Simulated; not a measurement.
Crystal: ScF3.

```
Sc F
1.0
     4.01245    0.00000    0.00000
     0.00000    4.01245    0.00000
     0.00000    0.00000    4.01245
Sc F
1 3
Direct
  0.00000 0.00000 0.00000
  0.00000 0.00000 0.50000
  0.00000 0.50000 0.00000
  0.50000 0.00000 0.00000
```

Program: an electronic-structure code. Alike in all runs: potentials or basis all-electron LAPW, scalar-relativistic; no spin polarisation; cell as given; k mesh 7 × 7 × 7; smearing fermi-dirac 0.05 eV.

Question: Order these runs on this cell by their band gap on the k mesh, lowest first.
A. level r2SCAN; cutoff (eV) 355; basis error allowed 0.002 eV/atom
B. level PBEsol+U; U Sc d U = 2 eV; cutoff (eV) 355; basis error allowed 0.002 eV/atom
C. level PBEsol+U; U Sc d U = 4 eV; cutoff (eV) 355; basis error allowed 0.002 eV/atom
D. level PBEsol+U; U Sc d U = 6 eV; cutoff (eV) 355; basis error allowed 0.002 eV/atom
E. level PBEsol; cutoff (eV) 384; basis error allowed 0.001 eV/atom

Answer: E (6.32 eV), B (6.78 eV), A (7.09 eV), C (7.29 eV), D (7.67 eV).

Caveats: an odd mesh through Γ misses points on the zone boundary, where band edges often lie (some runs); U is the effective U less J, on atomic orbitals that reach past the spheres (some runs).

Not every run made on this cell is shown here.

Cost: 5 timed runs behind this (inputs of 4 atoms) took 13 to 20 s of wall time each (median 19 s), on 2 threads of Arm Neoverse V1 or Intel Xeon at 2.5 GHz (Skylake/Cascade Lake). Among them: PBEsol single point, 13 s; r2SCAN band structure, 14 s. This isn't a like-for-like benchmark. The hosts were shared, so the times are rough. The program was a development build.
